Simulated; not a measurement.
# AlP under changes of volume

One of the cells (20.246 Å³/atom); the others are scaled copies at fixed shape and fractional positions:

```xyz
2
Lattice="0.0000 2.7255 2.7255 2.7255 0.0000 2.7255 2.7255 2.7255 0.0000" Properties=species:S:1:pos:R:3 pbc="T T T"
P     4.0882    4.0882    4.0882
Al    0.0000    0.0000    0.0000
```

* Program: an electronic-structure code
* Functional: HSE06
* Potentials or basis: built-in PAW
* Cutoff: 420 eV (not typed: the program's choice for these potentials)
* k mesh: 6 × 6 × 6
* Occupations: fermi-dirac, width 0.05 eV
* Spin: no spin polarisation

```csv
volume (Å³/atom),energy over the lowest point (meV/atom),pressure (GPa),gap on the mesh (eV)
19.031,34.96,8.0,2.13
19.436,17.88,5.5,2.17
19.841,6.72,3.3,2.22
20.246,0.93,1.3,2.26
20.651,0.00,-0.5,2.29
21.056,?,?,?
21.461,10.92,-3.7,2.36
```

Q: What does the run at 21.056 Å³/atom give?

A: Energy over the lowest point 3.46 meV/atom; pressure -2.2 GPa; gap on the mesh 2.33 eV.

Worked out: A Birch-Murnaghan fit of order 3 (a polynomial in V^(-2/3)) to the other rows has its minimum at 20.53 Å³/atom with B0 = V·E''(V) = 91 GPa and B' = 4.0. It gives 3.47 meV/atom at 21.056 Å³/atom, against the run's 3.46, and -dE/dV = -2.2 GPa, against -2.2. A straight line through the other rows of the gap, of slope 1.92 eV per unit of ln V, gives 2.33 eV, against the run's 2.33.

Energies are extrapolated to zero smearing.

Caveats: the PAW data sets come from PBE, with cores solved anew for the run's functional, which leaves a small shift of forces and pressure; the thresholds are loose for stress.

A mesh can miss the band edges.

Timing: 7 timed runs behind this (HSE06 single point; inputs of 2 atoms) took 9.9 to 12 s of wall time each (median 10 s), on one NVIDIA H100 GPU, with 2 threads of AMD EPYC 7R13 (Zen 3). The hosts were shared, so the times are rough. The program was a development build.
